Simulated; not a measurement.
## ZnPt (P4/mmm), two-dimensional strain map

Computed with DFT LDA, scalar-relativistic, plane waves, PAW. The runs took a 420 eV cutoff, a Γ-centred 16×16×14 mesh and Gaussian smearing (0.15 eV). Spin–orbit coupling is left out, which can shift energies with elements as heavy as these. No spin polarisation. Energies are free energies at this smearing, counted from the undisturbed cell; pressure is positive in compression.

Zero of the scan (as given, not relaxed at this level; it stands at -11.0 GPa, and it needn't be the usual structure):

```yaml
crystal:
  lattice:
    - [2.86400, 0.00000, 0.00000]
    - [0.00000, 2.86400, 0.00000]
    - [0.00000, 0.00000, 3.51000]
  atoms:
    - { symbol: Zn, position: [0.50000, 0.50000, 0.50000] }
    - { symbol: Pt, position: [0.00000, 0.00000, 0.00000] }
```

The cell is strained by p along both x and y and by q along z, fractional coordinates fixed. Points are written (p, q).

Energy above the undisturbed cell in meV/atom (a dash: not computed):

```
 p \ q  -0.080  -0.040  0.000  0.080
-0.080   398.6   232.7  131.1   77.5
 0.000   -10.4       –    0.0  127.0
 0.080   151.9       –  324.6  549.2
```

Pressure in GPa:

```csv
p \ q,-0.080,-0.040,0.000,0.080
-0.080,69.9,49.8,33.9,11.6
0.000,5.6,–,-11.0,-20.5
0.080,-20.4,–,-27.2,-30.1
```

Cost: 10 of the runs behind this (LDA single point; inputs of 2 atoms) took 5 to 8 s of wall time each (median 6.4 s), on one thread (processor not recorded). The program was a development build.
